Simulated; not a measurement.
CuI: strain and displacement

```yaml
crystal:
  lattice:
    - [0.00000, 3.03150, 3.03150]
    - [3.03150, 0.00000, 3.03150]
    - [3.03150, 3.03150, 0.00000]
  atoms:
    - { symbol: Cu, position: [0.75000, 0.75000, 0.75000] }
    - { symbol: I, position: [0.00000, 0.00000, 0.00000] }
```

Atoms are numbered in the order listed.

The cell is COD entry 9004456, as deposited and not checked against the literature; nothing was relaxed. It differs from other determinations.

No spin–orbit coupling, which matters for the heavy atoms here.

Theory: DFT, PBE, all-electron LAPW, scalar-relativistic.

The runs use a Γ-centred 9×9×9 k mesh, Fermi–Dirac smearing of 0.03 eV, basis error target 1 meV/atom, no spin polarisation.

The unchanged cell is at 0.32 GPa.

x, y and z are the Cartesian axes of the cell as listed; fractional coordinates follow a strain, and an engineering shear is twice the off-diagonal strain component.

(1) With this change (z strained by -2 % at fixed volume), what becomes of the energy and stress and gap?

(2) With this change (xy engineering shear strain of +1.5 %), what becomes of the energy and stress and forces and gap?

(3) With this change (atom 1 (Cu) moved by (0.0693, 0.0693, 0.0693) Å), what becomes of the energy and stress and forces and gap?

(4) What force constant does this one finite step give for Cu1 along its displacement (all its periodic images move with it)?

Results:

(1) Energy change under 1 meV/atom; stress change (xx, yy, zz, yz, xz, xy) -0.18, -0.18, 0.33, 0.00, 0.00, 0.00 GPa, compression positive; gap on the k mesh 1.12 → 1.09 eV.

(2) Energy change under 1 meV/atom; stress change (xx, yy, zz, yz, xz, xy) 0.02, 0.02, 0.01, 0.00, 0.00, -0.51 GPa, compression positive; change of the force on I2 (0.000, 0.000, -0.049) eV/Å; gap on the k mesh 1.12 → 1.10 eV.

(3) Energy change +11 meV/atom; stress change (xx, yy, zz, yz, xz, xy) 0.32, 0.32, 0.32, 0.90, 0.90, 0.90 GPa, compression positive; change of the force on Cu1 (-0.239, -0.239, -0.239) eV/Å; gap on the k mesh 1.12 → 1.14 eV.

(4) k = −ΔF·u/|u|² = 3.45 eV/Å², so the force pulls the atom back.

Time and hardware: 4 timed runs behind this (inputs of 2 atoms) took 27 to 76 s of wall time each, on one thread of Arm Neoverse V1 or Arm Neoverse V2. Launch command: `dft run input.yaml --threads 1 --pin off --max-ram 2048MiB --backend cpu --events-out ev --progress --plain --runs-dir out`. The hosts were shared with other jobs. The program was a development build.
